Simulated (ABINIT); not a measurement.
# AlPt (Pm-3m) in ABINIT: reference runs

How does AlPt come out in PBE? The cell is run as given and disturbed.

Program: ABINIT 10.8.3 (patched build). These are calculated values, not measurements. Logs are shortened: lines on timing, memory, paths and dates and some standing lists are left out, and cuts for length are marked. The log counts tension as positive stress, the text compression.

### 1 The structure

It takes space group Pm-3m (No. 221, cubic). The conventional cell has a = 3.092 Å, b = 3.092 Å, c = 3.092 Å, α = 90.00°, β = 90.00°, γ = 90.00°. Pt (site symmetry m-3m) is surrounded by 8 Al at 2.68 Å. Al (site symmetry m-3m) is surrounded by 8 Pt at 2.68 Å.

Measurements of this composition are mostly on another form, of space group No. 198.

### 2 Single point, PBE

The input, run.abi:

```
# Pseudopotentials
pp_dirpath "./"
pseudos "Pt.GGA_PBE-JTH.xml, Al.GGA_PBE-JTH.xml"

# Structure
acell 3.091546 3.091546 3.091546 Angstrom
rprim
     1.0000000000     0.0000000000     0.0000000000
     0.0000000000     1.0000000000     0.0000000000
     0.0000000000     0.0000000000     1.0000000000
ntypat 2
znucl 78 13
natom 2
typat 1 2
xred
     0.5000000000     0.5000000000     0.5000000000
     0.0000000000     0.0000000000     0.0000000000

# Plane-wave basis
ecut 16.0
pawecutdg 32.0

# k points
kptopt 1
ngkpt 9 9 9
nshiftk 1
shiftk 0.0 0.0 0.0

# Exchange and correlation
ixc 11

# Bands and occupations
nband 11
occopt 3
tsmear 0.05 eV

# SCF cycle
nstep 100
tolvrs 1.0e-9

# Output
iomode 3
prtwf 0
prtden 0
prteig 0
prtebands 0
```

Potentials or basis: JTH PAW PBE v2.0.

Run with:

```sh
$ abinit run.abi > log 2>&1
```

run.abo:

```text
.Version 10.8.3 of ABINIT
 Symmetries : space group Pm -3 m (#221); Bravais cP (primitive cubic)
================================================================================
 Values of the parameters that define the memory need of the present run
     intxc =       0    ionmov =       0      iscf =      17    lmnmax =      18
     lnmax =       6     mgfft =      24  mpssoang =       3    mqgrid =    3001
     natom =       2  nloc_mem =       2    nspden =       1   nspinor =       1
    nsppol =       1      nsym =      48    n1xccc =       1    ntypat =       2
    occopt =       3   xclevel =       2
       mpw =         621          nfft =       13824          nkpt =          35
 PAW method is used; the additional fine FFT grid is defined by:
   mgfftf=        30    nfftf =     27000
================================================================================
================================================================================

--------------------------------------------------------------------------------
------------- Echo of variables that govern the present computation ------------
--------------------------------------------------------------------------------
 -outvars: echo values of preprocessed input variables --------
            acell      5.8421752456E+00  5.8421752456E+00  5.8421752456E+00 Bohr
              amu      1.95080000E+02  2.69815390E+01
             ecut      1.60000000E+01 Hartree
              ixc          11
         kptrlatt        9    0    0      0    9    0      0    0    9
          kptrlen      5.25795772E+01
            natom           2
            nband          11
            ngfft          24      24      24
          ngfftdg          30      30      30
             nkpt          35
            nstep         100
             nsym          48
           ntypat           2
           occopt           3
        pawecutdg      3.20000000E+01 Hartree
         pawxcdev           0
           prtden           0
        prtebands           0
           prteig           0
            prtwf           0
          spgroup         221
           tolvrs      1.00000000E-09
           tsmear      1.83746611E-03 Hartree
            typat      1  2
           useylm           1
           xangst      1.5457730000E+00  1.5457730000E+00  1.5457730000E+00
                       0.0000000000E+00  0.0000000000E+00  0.0000000000E+00
            xcart      2.9210876228E+00  2.9210876228E+00  2.9210876228E+00
                       0.0000000000E+00  0.0000000000E+00  0.0000000000E+00
             xred      5.0000000000E-01  5.0000000000E-01  5.0000000000E-01
                       0.0000000000E+00  0.0000000000E+00  0.0000000000E+00
            znucl       78.00000   13.00000

================================================================================

 chkinp: Checking input parameters for consistency.

================================================================================
== DATASET  1 ==================================================================

--- !DatasetInfo
iteration_state: {dtset: 1, }
dimensions: {natom: 2, nkpt: 35, mband: 11, nsppol: 1, nspinor: 1, nspden: 1, mpw: 621, }
cutoff_energies: {ecut:  16.0, pawecutdg:  32.0, }
electrons: {nelect:   1.30000000E+01, charge:   0.00000000E+00, occopt:   3.00000000E+00, tsmear:   1.83746611E-03, }
meta: {optdriver: 0, ionmov: 0, optcell: 0, iscf: 17, paral_kgb: 0, }
...

 Exchange-correlation functional for the present dataset will be:
  GGA: Perdew-Burke-Ernzerhof functional - ixc=11
  J.P.Perdew, K.Burke, M.Ernzerhof, PRL 77, 3865 (1996)

 Real(R)+Recip(G) space primitive vectors, cartesian coordinates (Bohr,Bohr^-1):
 R(1)=  5.8421752  0.0000000  0.0000000  G(1)=  0.1711691  0.0000000  0.0000000
 R(2)=  0.0000000  5.8421752  0.0000000  G(2)=  0.0000000  0.1711691  0.0000000
 R(3)=  0.0000000  0.0000000  5.8421752  G(3)=  0.0000000  0.0000000  0.1711691
 Unit cell volume ucvol=  1.9939935E+02 bohr^3
 Angles (23,13,12)=  9.00000000E+01  9.00000000E+01  9.00000000E+01 degrees

 Coarse grid specifications (used for wave-functions):

 getcut: wavevector=  0.0000  0.0000  0.0000  ngfft=  24  24  24
         ecut(hartree)=     16.000   => boxcut(ratio)=   2.28145

 getcut : COMMENT -
  Note that boxcut > 2.2 ; recall that boxcut=Gcut(box)/Gcut(sphere) = 2
  is sufficient for exact treatment of convolution.
  Such a large boxcut is a waste : you could raise ecut
  e.g. ecut=   20.820113 Hartrees makes boxcut=2

 Fine grid specifications (used for densities):

 getcut: wavevector=  0.0000  0.0000  0.0000  ngfft=  30  30  30
         ecut(hartree)=     32.000   => boxcut(ratio)=   2.01654

--- Pseudopotential description ------------------------------------------------
- pspini: atom type   1  psp file is ./Pt.GGA_PBE-JTH.xml
 Pseudopotential format is: paw10
 basis_size (lnmax)=  6 (lmn_size= 18), orbitals=   0   0   1   1   2   2
 Spheres core radius: rc_sph= 2.51621648
 Shapefunction is SIN type: shapef(r)=[sin(pi*r/rshp)/(pi*r/rshp)]**2
 Radius for shape functions =  2.25451594
 Compensation charge density is not taken into account in XC energy/potential

- pspini: atom type   2  psp file is ./Al.GGA_PBE-JTH.xml
 Pseudopotential format is: paw10
 basis_size (lnmax)=  4 (lmn_size=  8), orbitals=   0   0   1   1
 Spheres core radius: rc_sph= 1.90363307
 Shapefunction is SIN type: shapef(r)=[sin(pi*r/rshp)/(pi*r/rshp)]**2
 Radius for shape functions =  1.60786206
 Compensation charge density is not taken into account in XC energy/potential

   3.67127309E+02                                ecore*ucvol(ha*bohr**3)
--------------------------------------------------------------------------------

================================================================================

--- !BeginCycle
iteration_state: {dtset: 1, }
solver: {iscf: 17, nstep: 100, nline: 4, wfoptalg: 10, }
tolerances: {tolvrs: 1.00E-09, }
...

     iter   Etot(hartree)      deltaE(h)  residm     nres2
 ETOT  1  -29.107712948578    -2.911E+01 1.834E-01 6.821E+00
 ETOT  2  -29.262302044325    -1.546E-01 1.427E-02 6.375E+00
 ETOT  3  -29.189534454272     7.277E-02 1.191E-02 4.810E-01
 ETOT  4  -29.194810793151    -5.276E-03 1.740E-03 1.582E-02
 ETOT  5  -29.195342829097    -5.320E-04 1.862E-03 2.764E-02
 ETOT  6  -29.195235421535     1.074E-04 4.808E-04 7.194E-03
 ETOT  7  -29.195220882278     1.454E-05 6.318E-04 2.856E-03
 ETOT  8  -29.195209886833     1.100E-05 3.794E-04 1.757E-04
 ETOT  9  -29.195210781629    -8.948E-07 6.796E-04 2.654E-05
 ETOT 10  -29.195210802938    -2.131E-08 2.268E-04 1.409E-05
 ETOT 11  -29.195210760409     4.253E-08 3.615E-04 1.366E-07
 ETOT 12  -29.195210767453    -7.044E-09 2.083E-04 3.593E-07
 ETOT 13  -29.195210765249     2.204E-09 3.004E-04 5.369E-08
 ETOT 14  -29.195210765223     2.529E-11 1.653E-04 3.853E-09
 ETOT 15  -29.195210765235    -1.126E-11 2.199E-04 5.579E-10

 At SCF step   15       nres2   =  5.58E-10 < tolvrs=  1.00E-09 =>converged.

 Cartesian components of stress tensor (hartree/bohr^3)
  sigma(1 1)=  1.59605926E-05  sigma(3 2)=  0.00000000E+00
  sigma(2 2)=  1.59605926E-05  sigma(3 1)=  0.00000000E+00
  sigma(3 3)=  1.59605926E-05  sigma(2 1)=  0.00000000E+00

--- !ResultsGS
iteration_state: {dtset: 1, }
comment   : Summary of ground state results
lattice_vectors:
- [  5.8421752,   0.0000000,   0.0000000, ]
- [  0.0000000,   5.8421752,   0.0000000, ]
- [  0.0000000,   0.0000000,   5.8421752, ]
lattice_lengths: [   5.84218,    5.84218,    5.84218, ]
lattice_angles: [ 90.000,  90.000,  90.000, ] # degrees, (23, 13, 12)
lattice_volume:   1.9939935E+02
convergence: {deltae: -1.126E-11, res2:  5.579E-10, residm:  2.199E-04, diffor: null, }
etotal    :  -2.91952108E+01
entropy   :   0.00000000E+00
fermie    :   3.73651967E-01
cartesian_stress_tensor: # hartree/bohr^3
- [  1.59605926E-05,   0.00000000E+00,   0.00000000E+00, ]
- [  0.00000000E+00,   1.59605926E-05,   0.00000000E+00, ]
- [  0.00000000E+00,   0.00000000E+00,   1.59605926E-05, ]
pressure_GPa:  -4.6958E-01
xred      :
- [  5.0000E-01,   5.0000E-01,   5.0000E-01, Pt]
- [  0.0000E+00,   0.0000E+00,   0.0000E+00, Al]
cartesian_forces: # hartree/bohr
- [ -0.00000000E+00,  -0.00000000E+00,  -0.00000000E+00, ]
- [ -0.00000000E+00,  -0.00000000E+00,  -0.00000000E+00, ]
force_length_stats: {min:   0.00000000E+00, max:   0.00000000E+00, mean:   0.00000000E+00, }
...

 Integrated electronic density in atomic spheres:
 ------------------------------------------------
 Atom  Sphere_radius  Integrated_density
    1        2.51622          8.72210798
    2        1.90363          0.71507167

================================================================================

 ----iterations are completed or convergence reached----

 Mean square residual over all n,k,spin=   87.127E-08; max=  21.993E-05
 reduced coordinates (array xred) for    2 atoms
       0.500000000000      0.500000000000      0.500000000000
       0.000000000000      0.000000000000      0.000000000000
 rms dE/dt=  0.0000E+00; max dE/dt=  0.0000E+00; dE/dt below (all hartree)
    1       0.000000000000      0.000000000000      0.000000000000
    2       0.000000000000      0.000000000000      0.000000000000

 cartesian coordinates (angstrom) at end:
    1      1.54577300000000     1.54577300000000     1.54577300000000
    2      0.00000000000000     0.00000000000000     0.00000000000000

 cartesian forces (hartree/bohr) at end:
    1     -0.00000000000000    -0.00000000000000    -0.00000000000000
    2     -0.00000000000000    -0.00000000000000    -0.00000000000000
 frms,max,avg= 0.0000000E+00 0.0000000E+00   0.000E+00  0.000E+00  0.000E+00 h/b

 cartesian forces (eV/Angstrom) at end:
    1     -0.00000000000000    -0.00000000000000    -0.00000000000000
    2     -0.00000000000000    -0.00000000000000    -0.00000000000000
 frms,max,avg= 0.0000000E+00 0.0000000E+00   0.000E+00  0.000E+00  0.000E+00 e/A
 length scales=  5.842175245646  5.842175245646  5.842175245646 bohr
              =  3.091546000000  3.091546000000  3.091546000000 angstroms
 Fermi (or HOMO) energy (hartree) =   0.37365   Average Vxc (hartree)=  -0.41774
 Eigenvalues (hartree) for nkpt=  35  k points:
 kpt#   1, nband= 11, wtk=  0.00137, kpt=  0.0000  0.0000  0.0000 (reduced coord)
  -0.04902    0.17057    0.17057    0.27880    0.27880    0.27880    0.51876    0.51876
   0.51876    0.70782    0.70820
      occupation numbers for kpt#   1
   2.00000    2.00000    2.00000    2.00000    2.00000    2.00000    0.00000    0.00000
   0.00000    0.00000    0.00000
 prteigrs : prtvol=0 or 1, do not print more k-points.

--- !EnergyTerms
iteration_state     : {dtset: 1, }
comment             : Components of total free energy in Hartree
kinetic             :  8.67732979916503E+00
hartree             :  4.17159305722972E+00
xc                  : -3.94660942344149E+00
Ewald energy        : -3.05863457050046E+01
psp_core            :  1.84116601904604E+00
local_psp           : -1.27626703683463E+01
PAW spherical_terms :  3.41055245195413E+00
internal            : -2.91949841693975E+01
'-kT*entropy'       : -2.56763687772576E-04
total_energy        : -2.91952409330853E+01
total_energy_eV     : -7.94442977574658E+02
...

--- !EnergyTermsDC
iteration_state     : {dtset: 1, }
comment             : '"Double-counting" decomposition of free energy'
band_energy         :  2.73240627383651E+00
Ewald energy        : -3.05863457050046E+01
psp_core            :  1.84116601904604E+00
xc_dc               : -3.67450397482997E+00
PAW spherical_terms :  4.92323385405259E-01
internal            : -2.91949540015468E+01
'-kT*entropy'       : -2.56763687772576E-04
total_energy_dc     : -2.91952107652346E+01
total_energy_dc_eV  : -7.94442156665620E+02
...

--- !EnergyTermsWithPAWCore
iteration_state     : {dtset: 1, }
comment             : 'Components of total free energy, including PAW core contributions'
Total energy        : -1.86566301431514E+04
Total energy DC     : -1.86566301129836E+04
Total energy (eV)   : -5.07672768873705E+05
Total energy DC (eV): -5.07672768052796E+05
...

 Cartesian components of stress tensor (hartree/bohr^3)
  sigma(1 1)=  1.59605926E-05  sigma(3 2)=  0.00000000E+00
  sigma(2 2)=  1.59605926E-05  sigma(3 1)=  0.00000000E+00
  sigma(3 3)=  1.59605926E-05  sigma(2 1)=  0.00000000E+00

-Cartesian components of stress tensor (GPa)         [Pressure= -4.6958E-01 GPa]
- sigma(1 1)=  4.69576847E-01  sigma(3 2)=  0.00000000E+00
- sigma(2 2)=  4.69576847E-01  sigma(3 1)=  0.00000000E+00
- sigma(3 3)=  4.69576847E-01  sigma(2 1)=  0.00000000E+00

== END DATASET(S) ==============================================================
================================================================================

 -outvars: echo values of variables after computation  --------
            acell      5.8421752456E+00  5.8421752456E+00  5.8421752456E+00 Bohr
           etotal     -2.9195210765E+01
            fcart     -0.0000000000E+00 -0.0000000000E+00 -0.0000000000E+00
                      -0.0000000000E+00 -0.0000000000E+00 -0.0000000000E+00
           strten      1.5960592618E-05  1.5960592618E-05  1.5960592618E-05
                       0.0000000000E+00  0.0000000000E+00  0.0000000000E+00
           xangst      1.5457730000E+00  1.5457730000E+00  1.5457730000E+00
                       0.0000000000E+00  0.0000000000E+00  0.0000000000E+00
             xred      5.0000000000E-01  5.0000000000E-01  5.0000000000E-01
                       0.0000000000E+00  0.0000000000E+00  0.0000000000E+00
 Calculation completed.
```

Run time: 13 s. Hardware: 1 thread of Arm Neoverse V1, shared host; peak memory 0.09 GiB.

Results:

| Item | Value |
| --- | --- |
| Free energy | -794.4422 eV |
| Pressure | -0.5 GPa |
| Band gap on the k mesh | none (metal or under the smearing width) |
| Valence electrons inside the program's atomic spheres | Pt 8.72; Al 0.72 |

The run has no spin-orbit coupling, so splittings on Pt are missing.

### 3 Single point, PBE (atoms moved at random, drawn with an rms of 0.05 Å)

Changes to run.abi since step 2:

```diff
@@ -15,4 +15,7 @@
 xred
-     0.5000000000     0.5000000000     0.5000000000
-     0.0000000000     0.0000000000     0.0000000000
+     0.5062850000     0.5196950000     0.4906740000
+    -0.0009840000    -0.0052820000     0.0038540000
+chkprim 0
+chksymtnons 0
+tolsym 1.0e-6
 
@@ -34,3 +37,3 @@
 occopt 3
-tsmear 0.05 eV
+tsmear 0.00183747
 
@@ -43,4 +46,7 @@
 prtwf 0
-prtden 0
 prteig 0
 prtebands 0
+prtden 1
+prtvha 1
+prtvclmb 1
+prtpot 1
```

Potentials or basis: JTH PAW PBE v2.0.

Run with:

```sh
$ abinit run.abi > log 2>&1
```

run.abo:

```text
.Version 10.8.3 of ABINIT
 Symmetries : space group P1 (#  1); Bravais aP (primitive triclinic)
================================================================================
 Values of the parameters that define the memory need of the present run
     intxc =       0    ionmov =       0      iscf =      17    lmnmax =      18
     lnmax =       6     mgfft =      24  mpssoang =       3    mqgrid =    3001
     natom =       2  nloc_mem =       2    nspden =       1   nspinor =       1
    nsppol =       1      nsym =       1    n1xccc =       1    ntypat =       2
    occopt =       3   xclevel =       2
       mpw =         621          nfft =       13824          nkpt =         365
 PAW method is used; the additional fine FFT grid is defined by:
   mgfftf=        30    nfftf =     27000
================================================================================
================================================================================

[... 251 lines left out ...]
  sigma(1 1)= -5.76730776E-06  sigma(3 2)=  1.39339855E-05
  sigma(2 2)=  3.25496638E-06  sigma(3 1)=  4.26422350E-06
  sigma(3 3)= -3.50706386E-06  sigma(2 1)= -7.65272476E-06

-Cartesian components of stress tensor (GPa)         [Pressure=  5.9032E-02 GPa]
- sigma(1 1)= -1.69680053E-01  sigma(3 2)=  4.09952006E-01
- sigma(2 2)=  9.57644171E-02  sigma(3 1)=  1.25457787E-01
- sigma(3 3)= -1.03181381E-01  sigma(2 1)= -2.25150936E-01

== END DATASET(S) ==============================================================
================================================================================

 -outvars: echo values of variables after computation  --------
            acell      5.8421752456E+00  5.8421752456E+00  5.8421752456E+00 Bohr
           etotal     -2.9194618772E+01
            fcart     -1.7779313289E-03 -5.8637631647E-03  3.2022454007E-03
                       1.7779313289E-03  5.8637631647E-03 -3.2022454007E-03
           strten     -5.7673077642E-06  3.2549663782E-06 -3.5070638590E-06
                       1.3933985465E-05  4.2642235039E-06 -7.6527247565E-06
           xangst      1.5652033666E+00  1.6066609985E+00  1.5169412420E+00
                      -3.0420812640E-03 -1.6329545972E-02  1.1914818284E-02
             xred      5.0628500000E-01  5.1969500000E-01  4.9067400000E-01
                      -9.8400000000E-04 -5.2820000000E-03  3.8540000000E-03
 Calculation completed.
```

Wall time 87 s (1 thread of Arm Neoverse V1, shared host); peak memory 0.19 GiB.

Results:

```
Free energy                                           : -794.4260 eV
Pressure                                              : 0.1 GPa
Largest force                                         : 0.356 eV/Å
Band gap on the k mesh                                : none (metal or under the smearing width)
Valence electrons inside the program's atomic spheres : Pt 8.72; Al 0.72
```

Forces on the atoms (eV/Å):
```
Pt  -0.091 -0.302  0.165
Al   0.091  0.302 -0.165
```

Levels at points of the mesh, in eV from the Fermi level:
| k point | band 3 | band 4 | band 5 | band 6 | band 7 | band 8 | band 9 | band 10 | band 11 |
| --- | --- | --- | --- | --- | --- | --- | --- | --- | --- |
| (0.00, 0.00, 0.00) | -5.53 | -2.60 | -2.58 | -2.58 | 3.96 | 3.96 | 3.97 | 9.10 | 9.16 |

The run has no spin-orbit coupling, so splittings on Pt are missing.
